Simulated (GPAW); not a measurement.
# PtSeS (P3m1) in GPAW: phonons with PBE

Aim: the phonons of PtSeS with PBE.

Everything below comes from runs of GPAW 26.7.0. Logs are shortened: lines on timing, memory, paths and dates and some standing lists are left out, and cuts for length are marked. The log counts tension as positive stress, the text compression.

## (1) Starting point

Symmetry: P3m1, No. 156, trigonal system. Conventional cell: a = 3.682 Å, b = 3.682 Å, c = 5.426 Å, α = 90.00°, β = 90.00°, γ = 120.00°. Around Pt (site symmetry 3m) lie 3 S at 2.44 Å and 3 Se at 2.51 Å. Se (site symmetry 3m) is surrounded by 3 Pt at 2.51 Å. Around S (site symmetry 3m) lie 3 Pt at 2.44 Å.

The cell comes from a database or a generator and needn't be the stable form of this composition.

## (2) Phonons, PBE

run.py reads:

```python
import json
import numpy as np
from ase import Atoms
from ase.constraints import FixSymmetry
from ase.filters import FrechetCellFilter
from ase.io import read, write
from ase.optimize import BFGS
from phonopy import Phonopy
from phonopy.structure.atoms import PhonopyAtoms
from gpaw import GPAW, PW

atoms = read('POSCAR')

calc = GPAW(mode=PW(600),
            xc='PBE',
            kpts={'size': (6, 6, 4), 'gamma': True},
            occupations={'name': 'fermi-dirac', 'width': 0.05},
            nbands=26,
            convergence={'density': 1e-06, 'eigenstates': 1e-09},
            maxiter=150,
            txt='gpaw.txt')
atoms.calc = calc
atoms.set_constraint(FixSymmetry(atoms))
BFGS(FrechetCellFilter(atoms), trajectory='relax.traj', logfile='-').run(fmax=0.005, steps=40)
atoms.set_constraint()
energy = atoms.get_potential_energy()
forces = atoms.get_forces()
stress = atoms.get_stress()
calc.write('gs.gpw')
write('result.traj', atoms)
print('Cell:', atoms.cell.cellpar().round(4))
print(atoms.get_scaled_positions().round(5))

def force_constants(scale):
    unit = PhonopyAtoms(symbols=atoms.get_chemical_symbols(), cell=atoms.cell[:] * scale**(1 / 3),
                        scaled_positions=atoms.get_scaled_positions())
    ph = Phonopy(unit, supercell_matrix=np.diag([1, 1, 1]), primitive_matrix=np.eye(3), symprec=1e-4)
    ph.generate_displacements(distance=0.01)
    forces = []
    for i, sc in enumerate(ph.supercells_with_displacements):
        a = Atoms(sc.symbols, cell=sc.cell, scaled_positions=sc.scaled_positions, pbc=True)
        c = GPAW(mode=PW(510),
                 xc='PBE',
                 kpts={'size': (6, 6, 4), 'gamma': True},
                 occupations={'name': 'fermi-dirac', 'width': 0.05},
                 nbands=26,
                 convergence={'density': 1e-06, 'eigenstates': 1e-09},
                 maxiter=150,
                 txt=f'disp-{scale:.3f}-{i:02d}.txt')
        a.calc = c
        f = a.get_forces()
        forces.append(f - f.mean(axis=0))
        print(f'displacement {i}: drift', f.mean(axis=0).round(5), flush=True)
    ph.forces = forces
    ph.produce_force_constants()
    ph.symmetrize_force_constants()
    return ph

qpoints = [[0.0, 0.0, 0.0]]
results = {}
for scale in [1.0]:
    ph = force_constants(scale)
    ph.run_qpoints(qpoints)
    nu = ph.qpoints.frequencies * 33.35641  # THz to cm^-1
    results[f'{scale:.3f}'] = nu.tolist()
    for qp, f in zip(qpoints, nu):
        print(scale, np.round(qp, 4), f.round(2))
json.dump(results, open('phonons.json', 'w'))
```

POSCAR reads:

```
PtSeS
1.0
    3.6824833998      0.0000000000      0.0000000000
   -1.8412416999      3.1891241733      0.0000000000
    0.0000000000      0.0000000000      5.4263800000
Pt Se S
1 1 1
Direct
    0.3333333333      0.6666666667      0.0080690000
    0.0000000000      0.0000000000      0.7616700000
    0.6666666667      0.3333333333      0.2302610000
```

Potentials or basis: GPAW PAW data sets (gpaw-data 1.2.1), pw.

The run is started by

```bash
$ OMP_NUM_THREADS=1 python run.py
```

gpaw.txt:

```text
__  _  _
 | _ |_)|_||  |
 |__||  | ||/\| - 26.7.0

Input parameters:
  mode=PW(ecut=600.0),
  convergence={'density': 1e-06, 'eigenstates': 1e-09},
  kpts=MonkhorstPack(size=(6, 6, 4), gamma=True),
  maxiter=150,
  nbands=26,
  occupations=Occupations(name='fermi-dirac', width=0.05),
  xc=XC(name='PBE')

Diagonalizing LCAO Hamiltonian
Converting LCAO to pw mode

       Se

            S
        Pt

Atoms  # Å, Bohr magnetons
|   | symbol |         x |        y |        z |    initial magnetic moments |
|---|--------|-----------|----------|----------|-----------------------------|
| 0 |     Pt | -0.000000 | 2.126083 | 0.043785 | ( 0.0000,  0.0000,  0.0000) |
| 1 |     Se | -0.000000 | 0.000000 | 4.133111 | ( 0.0000,  0.0000,  0.0000) |
| 2 |      S |  1.841242 | 1.063041 | 1.249484 | ( 0.0000,  0.0000,  0.0000) |

Unit cell  # Å
| periodic |         x |        y |        z |  lengths |     angles |
|----------|-----------|----------|----------|----------|------------|
|      yes |  3.682483 | 0.000000 | 0.000000 | 3.682483 |  90.000000 |
|      yes | -1.841242 | 3.189124 | 0.000000 | 3.682483 |  90.000000 |
|      yes |  0.000000 | 0.000000 | 5.426380 | 5.426380 | 120.000000 |

Number of symmetries: 6
Symmetry operations  # r_c * U_cc + t_c -> r_c
|   | kind |            matrix            |
|---|------|------------------------------|
| 0 |  σ   |  1, 1, 0,  0,-1, 0,  0, 0, 1 |
| 1 |  E   |  1, 0, 0,  0, 1, 0,  0, 0, 1 |
| 2 |  C3  |  0, 1, 0, -1,-1, 0,  0, 0, 1 |
| 3 |  σ   |  0,-1, 0, -1, 0, 0,  0, 0, 1 |
| 4 |  σ   | -1, 0, 0,  1, 1, 0,  0, 0, 1 |
| 5 |  C3  | -1,-1, 0,  1, 0, 0,  0, 0, 1 |
[... 191 lines left out ...]
| band index |      eig [eV] | occ [0-2] |
|------------|---------------|-----------|
|          0 |       -47.045 |     2.000 |
|        ... |               |           |
|          6 |         0.518 |     2.000 |
|          7 |         0.518 |     2.000 |
|          8 |         2.932 |     2.000 |
|          9 |         2.932 |     2.000 |
|         10 |         4.392 |     2.000 |
|         11 |         5.605 |     2.000 |
[... 8 lines left out ...]
|         20 |        17.807 |     0.000 |
|         21 |        18.747 |     0.000 |
|        ... |               |           |
|         25 |        19.480 |     0.000 |

Gap: 0.442 eV
Transition (v -> c):
  (s=0, k=0, n=13, [0.00, 0.00, 0.00]) -> (s=0, k=14, n=14, [0.33, 0.33, 0.00])
Direct/indirect transitions are different
Direct gap: 1.202 eV
Transition at: (s=0, k=3, n=13, [0.17, 0.00, -0.25])

Stress tensor  # eV/Ang^3
|        x |         y |         z |
|----------|-----------|-----------|
| 0.003334 |  0.000000 |  0.000000 |
| 0.000000 |  0.003334 | -0.000000 |
| 0.000000 | -0.000000 |  0.001686 |

Forces  # eV/Ang
|        x |        y |        z |
|----------|----------|----------|
|  0.00000 | -0.00000 | -0.02687 |  # Pt   0
|  0.00000 |  0.00000 |  0.16279 |  # Se   1
| -0.00000 |  0.00000 | -0.13587 |  # S    2

Interpolating wave functions to new cell

       Se

            S
        Pt

Atoms  # Å, Bohr magnetons
|   | symbol |         x |        y |        z |    initial magnetic moments |
|---|--------|-----------|----------|----------|-----------------------------|
| 0 |     Pt | -0.000000 | 2.125366 | 0.043394 | ( 0.0000,  0.0000,  0.0000) |
| 1 |     Se | -0.000000 | 0.000000 | 4.134731 | ( 0.0000,  0.0000,  0.0000) |
| 2 |      S |  1.840621 | 1.062683 | 1.247330 | ( 0.0000,  0.0000,  0.0000) |

Unit cell  # Å
| periodic |         x |        y |        z |  lengths |     angles |
|----------|-----------|----------|----------|----------|------------|
|      yes |  3.681242 | 0.000000 | 0.000000 | 3.681242 |  90.000000 |
|      yes | -1.840621 | 3.188049 | 0.000000 | 3.681242 |  90.000000 |
|      yes |  0.000000 | 0.000000 | 5.425455 | 5.425455 | 120.000000 |
[... 200 lines left out ...]
| band index |      eig [eV] | occ [0-2] |
|------------|---------------|-----------|
|          0 |       -47.041 |     2.000 |
|        ... |               |           |
|          6 |         0.512 |     2.000 |
|          7 |         0.512 |     2.000 |
|          8 |         2.934 |     2.000 |
|          9 |         2.934 |     2.000 |
|         10 |         4.406 |     2.000 |
|         11 |         5.614 |     2.000 |
[... 8 lines left out ...]
|         20 |        17.808 |     0.000 |
|         21 |        18.760 |     0.000 |
|        ... |               |           |
|         25 |        19.493 |     0.000 |

Gap: 0.453 eV
Transition (v -> c):
  (s=0, k=0, n=13, [0.00, 0.00, 0.00]) -> (s=0, k=14, n=14, [0.33, 0.33, 0.00])
Direct/indirect transitions are different
Direct gap: 1.209 eV
Transition at: (s=0, k=3, n=13, [0.17, 0.00, -0.25])

Stress tensor  # eV/Ang^3
|        x |         y |         z |
|----------|-----------|-----------|
| 0.001905 |  0.000000 |  0.000000 |
| 0.000000 |  0.001905 | -0.000000 |
| 0.000000 | -0.000000 |  0.000299 |

Forces  # eV/Ang
|        x |       y |        z |
|----------|---------|----------|
|  0.00000 | 0.00000 | -0.01438 |  # Pt   0
| -0.00000 | 0.00000 |  0.12313 |  # Se   1
|  0.00000 | 0.00000 | -0.10873 |  # S    2

Interpolating wave functions to new cell

       Se

            S
        Pt

Atoms  # Å, Bohr magnetons
|   | symbol |         x |        y |        z |    initial magnetic moments |
|---|--------|-----------|----------|----------|-----------------------------|
| 0 |     Pt | -0.000000 | 2.123767 | 0.042581 | ( 0.0000,  0.0000,  0.0000) |
| 1 |     Se | -0.000000 | 0.000000 | 4.140892 | ( 0.0000,  0.0000,  0.0000) |
| 2 |      S |  1.839237 | 1.061884 | 1.241228 | ( 0.0000,  0.0000,  0.0000) |

Unit cell  # Å
| periodic |         x |        y |        z |  lengths |     angles |
|----------|-----------|----------|----------|----------|------------|
|      yes |  3.678473 | 0.000000 | 0.000000 | 3.678473 |  90.000000 |
|      yes | -1.839237 | 3.185651 | 0.000000 | 3.678473 |  90.000000 |
|      yes |  0.000000 | 0.000000 | 5.424701 | 5.424701 | 120.000000 |
[... 690 lines left out ...]
convergence criteria:
- Maximum integral of absolute [dens]ity change: 1e-06 electrons / valence electron
- Maximum integral of absolute [eigenst]ate change: 1e-09 eV^2 / valence electron
- Maximum [total energy] change in last 3 cyles: 0.0005 eV / valence electron
maximum number of iterations: 150

SCF iterations
|iter     | |      energy | eigst |  dens |
|---------|-|-------------|-------|-------|
|iter:   1| |  -15.355555 | -1.23 |       |
|iter:   2| |  -15.267651 | -3.44 | -1.48 |
|iter:   3| |  -15.096289 | -2.63 | -1.57 |
|iter:   4| |  -15.087893 | -3.64 | -2.17 |
|iter:   5| |  -15.087173c| -4.71 | -2.65 |
|iter:   6| |  -15.087152c| -5.01 | -2.98 |
|iter:   7| |  -15.087161c| -6.05 | -3.51 |
|iter:   8| |  -15.087156c| -6.53 | -3.66 |
|iter:   9| |  -15.087157c| -7.21 | -4.13 |
|iter:  10| |  -15.087157c| -8.67 | -4.94 |
|iter:  11| |  -15.087157c| -9.55c| -5.48 |
|i
[... cut ...]
Fourier metric: weight=20.0, sigma=0.015

occupation numbers:
  Fermi-Dirac:
    width: 0.0500  # eV

poisson solver:
  ecut: 4800.0  # eV

xc functional:
  name: PBE with 2 nearest neighbor stencil

convergence criteria:
- Maximum integral of absolute [dens]ity change: 1e-06 electrons / valence electron
- Maximum integral of absolute [eigenst]ate change: 1e-09 eV^2 / valence electron
- Maximum [total energy] change in last 3 cyles: 0.0005 eV / valence electron
maximum number of iterations: 150

SCF iterations
|iter     | |      energy | eigst |  dens |
|---------|-|-------------|-------|-------|
|iter:   1| |  -15.138401 | -1.62 |       |
|iter:   2| |  -15.126285 | -3.88 | -1.91 |
|iter:   3| |  -15.104674 | -3.42 | -2.01 |
|iter:   4| |  -15.103264 | -4.25 | -2.49 |
|iter:   5| |  -15.103099c| -5.12 | -2.86 |
|iter:   6| |  -15.103095c| -5.70 | -3.19 |
|iter:   7| |  -15.103086c| -6.25 | -3.40 |
|iter:   8| |  -15.103087c| -6.89 | -3.95 |
|iter:   9| |  -15.103087c| -8.12 | -4.64 |
|iter:  10| |  -15.103087c| -8.96 | -5.14 |
|iter:  11| |  -15.103087c| -9.52c| -5.93 |
|iter:  12| |  -15.103087c|-10.10c| -6.48c|
[... 555 lines left out ...]
|          9 |         1.486 |     2.000 |
|         10 |         3.085 |     2.000 |
|         11 |         4.184 |     2.000 |
[... 8 lines left out ...]
|         20 |        14.185 |     0.000 |
|         21 |        17.000 |     0.000 |
|        ... |               |           |
|         25 |        18.124 |     0.000 |

Gap: 1.222 eV
Transition (v -> c):
  (s=0, k=4, n=13, [0.17, 0.00, 0.00]) -> (s=0, k=14, n=14, [0.33, 0.33, 0.00])
Direct/indirect transitions are different
Direct gap: 1.553 eV
Transition at: (s=0, k=3, n=13, [0.17, 0.00, -0.25])

Stress tensor  # eV/Ang^3
|         x |         y |         z |
|-----------|-----------|-----------|
| -0.000100 |  0.000000 |  0.000000 |
| -0.000000 | -0.000100 | -0.000000 |
|  0.000000 | -0.000000 | -0.000058 |

Forces  # eV/Ang
|       x |       y |        z |
|---------|---------|----------|
| 0.00000 | 0.00000 | -0.00114 |  # Pt   0
| 0.00000 | 0.00000 | -0.00042 |  # Se   1
| 0.00000 | 0.00000 |  0.00166 |  # S    2

# Writing to gs.gpw (mode='')
```

Run time: 12 min. Hardware: 1 thread of AMD EPYC 7R43 (Zen 3), shared host; peak memory 0.51 GiB.

What came out:

- Free energy: -15.1031 eV
- Relaxed volume: 24.13 Å³/atom
- Relaxed cell: a = 3.665 Å, b = 3.665 Å, c = 6.222 Å, α = 90.00°, β = 90.00°, γ = 120.00°
- Space group after relaxing (to 0.05 Å): P3m1 (No. 156)
- Pressure after relaxing: 0.0 GPa
- Band gap on the k mesh: 1.22 eV, indirect (least direct gap 1.55 eV)
- Highest phonon frequency at Γ, LO-TO splitting left out: 306 cm⁻¹

Final structure:
```
Pt Se S
1.0
     3.66539    0.00000    0.00000
    -1.83270    3.17432    0.00000
     0.00000    0.00000    6.22236
Pt Se S
1 1 1
Cartesian
  0.0000 2.1162 0.0435
  0.0000 0.0000 4.9314
  1.8327 1.0581 1.2478
```

Levels at points of the mesh, in eV from the valence-band top:
```tsv
k point	band 11	band 12	band 13	band 14	band 15	band 16	band 17	band 18
(0.00, 0.00, 0.00)	-1.47	-0.37	-0.37	-0.22	2.73	2.73	4.74	5.50
(0.00, 0.00, 0.50)	-1.49	-1.00	-0.40	-0.40	2.81	2.81	5.54	6.38
(0.50, 0.50, 0.00)	-2.46	-2.15	-2.09	-1.79	2.10	2.62	5.08	6.39
(0.50, 0.50, 0.50)	-2.50	-2.12	-2.09	-1.31	2.32	2.44	4.81	5.97
```

Phonon frequencies in cm⁻¹ (negative: imaginary):
```
              q point                    frequencies
(0.000, 0.000, 0.000)  0 0 0 200 200 218 278 278 306
```

Caveat: the cutoff is short for stress and forces, so pressures can be off by a GPa or more; the LO-TO splitting is left out; spin-orbit coupling is left out, which moves the levels of the heavy elements; this functional lacks dispersion, which binds the layers, so the pressure and a relaxed spacing across them are unreliable.
